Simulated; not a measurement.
Density of states of ZnNi (Pm-3m, a = 2.850 Å, b = 2.850 Å, c = 2.850 Å, α = 90.00°, β = 90.00°, γ = 90.00°), in states per eV and primitive cell, averaged over bins of 0.3 eV. All numbers below come from DFT r2SCAN, scalar-relativistic, plane waves, PAW.

Plane waves to 500 eV, a k mesh through Γ of 14×14×14 on the computed 2-atom cell and Gaussian smearing (0.10 eV); collinear spin from starting moments 0 0.23 μB.

The cell is relaxed at this level. The states (both spins) are summed by tetrahedra on a 21×21×21 mesh at the self-consistent density. Energies are bin centres; the table starts no lower than −8 eV and ends at 6 eV, or lower where the solved bands end.

It is a metal at this level.

```csv
E − E_F (eV),total,Ni 3d down,Ni 3d up,Zn 3d up,Zn 3d down,Ni 4s up,Ni 4s down,Zn 4s up,Zn 4s down
-7.90,6.90,0.09,0.10,3.05,3.08,0.14,0.14,0.14,0.13
-7.60,9.03,0.10,0.11,4.30,4.30,0.04,0.04,0.05,0.05
-7.30,10.96,0.11,0.11,5.31,5.31,0.01,0.01,0.04,0.04
-7.00,4.51,0.02,0.03,2.14,2.12,0.04,0.04,0.05,0.05
-6.70,0.94,0.01,0.01,0.37,0.34,0.05,0.05,0.05,0.05
-6.40,0.42,0.01,0.01,0.08,0.08,0.06,0.06,0.06,0.06
-6.10,0.44,0.02,0.02,0.06,0.06,0.07,0.07,0.07,0.07
-5.80,0.44,0.02,0.03,0.05,0.05,0.07,0.07,0.07,0.07
-5.50,0.45,0.03,0.03,0.04,0.04,0.06,0.06,0.08,0.08
-5.20,0.48,0.04,0.05,0.04,0.04,0.05,0.05,0.09,0.09
-4.90,0.56,0.07,0.07,0.04,0.04,0.04,0.04,0.12,0.12
-4.60,0.75,0.11,0.12,0.05,0.05,0.04,0.04,0.16,0.15
-4.30,0.80,0.16,0.18,0.04,0.04,0.04,0.04,0.13,0.13
-4.00,0.73,0.18,0.19,0.03,0.03,0.05,0.05,0.08,0.09
-3.70,0.55,0.13,0.14,0.02,0.02,0.06,0.06,0.04,0.04
-3.40,1.07,0.27,0.40,0.02,0.02,0.09,0.08,0.03,0.03
-3.10,1.70,0.53,0.65,0.04,0.03,0.10,0.10,0.03,0.03
-2.80,2.19,0.68,0.97,0.05,0.04,0.07,0.10,0.03,0.03
-2.50,3.55,0.68,2.42,0.08,0.03,0.01,0.04,0.01,0.02
-2.20,3.39,2.22,0.80,0.02,0.07,0.00,0.01,0.01,0.02
-1.90,3.72,1.09,2.26,0.03,0.02,0.02,0.00,0.03,0.02
-1.60,5.26,2.80,2.14,0.03,0.04,0.02,0.02,0.02,0.03
-1.30,6.33,2.67,3.32,0.08,0.07,0.03,0.03,0.02,0.02
-1.00,2.59,1.79,0.56,0.01,0.04,0.02,0.03,0.02,0.03
-0.70,0.86,0.54,0.14,0.01,0.01,0.02,0.02,0.02,0.02
-0.40,0.82,0.31,0.29,0.01,0.01,0.07,0.02,0.02,0.02
-0.10,0.71,0.13,0.29,0.01,0.00,0.09,0.02,0.03,0.01
0.20,1.04,0.44,0.19,0.01,0.00,0.07,0.10,0.03,0.02
0.50,0.79,0.26,0.14,0.01,0.01,0.06,0.08,0.04,0.03
0.80,0.66,0.17,0.10,0.00,0.00,0.05,0.06,0.04,0.03
1.10,0.58,0.12,0.08,0.00,0.00,0.04,0.05,0.03,0.03
1.40,0.52,0.09,0.06,0.00,0.00,0.04,0.04,0.03,0.03
1.70,0.46,0.07,0.05,0.00,0.00,0.03,0.04,0.03,0.03
2.00,0.41,0.05,0.04,0.00,0.00,0.03,0.03,0.02,0.03
2.30,0.37,0.04,0.03,0.00,0.00,0.02,0.03,0.02,0.02
2.60,0.33,0.03,0.02,0.00,0.00,0.02,0.02,0.02,0.02
2.90,0.29,0.02,0.02,0.00,0.00,0.02,0.02,0.01,0.02
3.20,0.26,0.02,0.01,0.00,0.00,0.01,0.01,0.01,0.01
3.50,0.21,0.01,0.01,0.00,0.00,0.01,0.01,0.01,0.01
3.80,0.19,0.01,0.01,0.00,0.00,0.01,0.01,0.02,0.01
4.10,0.43,0.03,0.04,0.00,0.00,0.05,0.03,0.09,0.07
4.40,0.65,0.05,0.04,0.00,0.00,0.09,0.08,0.10,0.10
4.70,0.79,0.05,0.04,0.00,0.00,0.10,0.10,0.10,0.11
5.00,0.78,0.04,0.03,0.00,0.00,0.08,0.09,0.08,0.09
5.30,0.72,0.03,0.03,0.00,0.00,0.07,0.07,0.07,0.07
5.60,0.68,0.02,0.02,0.00,0.00,0.06,0.06,0.06,0.06
```

The columns after the total are the Löwdin projections on the occupied valence shells of the potentials. The rest of the total lies in shells that are empty in the free atom, which aren't projected, and between the atoms.

The state reached may not be the lowest one.

Only this magnetic start was tried.

Cost: 1 run of about 0.78 core-minutes, on Arm Neoverse V2 (shared hosts).